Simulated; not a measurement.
A run on Al$_{3}$Ni$_{5}$ that went wrong

Intended: Al$_{3}$Ni$_{5}$, PBE, plane waves and PAW. The input:

```yaml
crystal:
  lattice:
    - [3.2778494058, -3.7004715487, 0.0]
    - [3.2778494058, 3.7004715487, 0.0]
    - [0.0, 0.0, 3.72527337]
  atoms:
    - { symbol: Al, position: [0.5119519218, 0.559044958, -0.0177826554] }
    - { symbol: Al, position: [0.7948978985, 0.2345541733, 0.5015688515] }
    - { symbol: Al, position: [0.1759323177, 0.7689022005, 0.5032198925] }
    - { symbol: Ni, position: [0.0140119901, 0.033052745, -0.0062447505] }
    - { symbol: Ni, position: [0.0053622419, 0.4960772214, 0.0433366262] }
    - { symbol: Ni, position: [0.4972358698, -0.0032445135, 0.0399799541] }
    - { symbol: Ni, position: [0.2703989518, 0.2546844802, 0.5202596431] }
    - { symbol: Ni, position: [0.7226395007, 0.6841322294, 0.5051884271] }
basis:
  ecutwfc: 420
kpoints:
  mp_grid: { grid: [4, 4, 6] }
hamiltonian:
  xc: pbe
scf:
  occupations: { method: gaussian, width: 0.1 }
output:
  forces: true
  stress: true
  eigenvalues: true
relax:
  adjacent_minimum: "off"
  f_tol: 0.005
  max_steps: 3
  cell: { stress_tol: 0.05 }
```

Command:

```bash
dft run input.yaml --threads 2 --pin off --max-ram 5120MiB --backend cpu --events-out ev --progress --plain --runs-dir out
```

Output, shortened (HF is the Harris–Foulkes energy, dr2 the density residual in eV):

```text
Symmetry: 1 space group operations
Space group: P1 (ITA 1), of the structure as read, at distance tolerance 4.5e-5 Å
k-points: 52 of 96 (time reversal used)
Initial density: superposition of atomic densities, corrected by the library's trained network
SCF iter   1: HF=-30814.018596 eV  Δρ=8.43e-3  dr2=4.84e-2
SCF iter   2: HF=-30814.014139 eV  Δρ=3.23e-3  dr2=8.60e-3
SCF iter   3: HF=-30814.013361 eV  Δρ=7.36e-4  dr2=7.24e-4
SCF iter   4: HF=-30814.013313 eV  Δρ=2.05e-4  dr2=6.57e-5
   ...
SCF 1 converged in 8 iterations: F = -30814.013276 eV  dr2 = 2.44e-8
relax step   1: F+E_penalty+E_count = -30814.01327609 eV  Δ(F+E_penalty+E_count) = +0.000e0 eV  max|allowed force component| = 3.000e0 eV/Å  Δτ_max = 0.0000 Å  P = +14.772 GPa  Ω = 90.372 Å³  (8 SCF iters, dr2 threshold 1.00e-7 eV, accepted)
Crystal: 8 atoms, lattice volume = 91.853 Å³
Basis set: ecut = 420 eV, 1805 PW (Γ), exchange–correlation on 72×72×50 points (8 copies of the dense FFT grid, shifted against one another)
Initial density: handed on by an earlier stage of this run
SCF 2 converged in 8 iterations: F = -30814.920857 eV  dr2 = 4.34e-8
relax step   2: F+E_penalty+E_count = -30814.92085750 eV  Δ(F+E_penalty+E_count) = -9.076e-1 eV  max|allowed force component| = 1.916e0 eV/Å  Δτ_max = 0.0959 Å  P = +7.398 GPa  Ω = 91.853 Å³  energy of the carried Pulay correction = -6.377e-4 eV  (8 SCF iters, dr2 threshold 8.00e-7 eV, accepted)
Crystal: 8 atoms, lattice volume = 93.804 Å³
Basis set: ecut = 420 eV, 1821 PW (Γ), exchange–correlation on 72×72×50 points (8 copies of the dense FFT grid, shifted against one another)
SCF iter  10: HF=-30815.632418 eV  Δρ=2.32e-6  dr2=3.74e-9
SCF iter  11: HF=-30815.632418 eV  Δρ=7.72e-7  dr2=4.32e-10
SCF iter  12: F=-30815.632418 eV  HF=-30815.632418 eV  Δρ=1.79e-7  dr2=2.60e-11
SCF 3 converged in 12 iterations: F = -30815.632418 eV  dr2 = 2.60e-11
relax step   3: F+E_penalty+E_count = -30815.63241770 eV  Δ(F+E_penalty+E_count) = -7.116e-1 eV  max|allowed force component| = 6.461e-2 eV/Å  Δτ_max = 0.2000 Å  P = +0.062 GPa  Ω = 93.804 Å³  energy of the carried Pulay correction = -1.462e-3 eV  (12 SCF iters, accepted)
Step failed. What follows is not a result of the run: it is the report of the last solve that finished, which converged after 12 SCF iterations.
Free energy (F): -30815.632418 eV
E sigma→0 (E₀):  -30815.621120 eV
Entropy (-TS):   -0.022595 eV (-2.824 meV/atom)
Fermi energy:    14.717203 eV
--- Forces (eV/Å), atoms counted from 1 ---
  atom   1  Al    -0.03629461    -0.03088208     0.03088585
  atom   2  Al    -0.01822392    -0.02857928     0.01451188
  atom   3  Al     0.03899132     0.00860048     0.01983165
  atom   4  Ni    -0.04708355    -0.02005138     0.01424037
  atom   5  Ni    -0.00055186    -0.00721071    -0.04390971
  atom   6  Ni     0.02062114     0.03593453    -0.00772540
  atom   7  Ni    -0.02206647     0.00521405    -0.00970074
  atom   8  Ni     0.06460582     0.03697073    -0.01813189
--- Stress (GPa, compression-positive) ---
       -1.068169       0.133226      -0.108814
        0.133226       0.224232       0.076824
       -0.108814       0.076824       0.829223
  P = ⅓ Tr σ = -0.0049 GPa (-0.049 kbar)
```

Problem. Which fault does the input hold?
A. A relaxation cut at too few steps
B. A key that the program doesn't know
C. Lattice vectors in bohr read as angstrom
D. Fixed occupations on a metal
E. One k-point for a metal

Solution. A. Forces or stress still stood over their tolerances at the last step allowed. The cure is more steps.

The change to the input:

```diff
 relax:
-  max_steps: 3
+  max_steps: 100
```

With the mended input the run converges and gives no gap, a pressure of 0.01 GPa.

The mended run took 3.4 min on 2 threads of Intel(R) Xeon(R) Processor @ 2.50GHz (Skylake/Cascade Lake), with other jobs on the host, peak memory 0.55 GiB.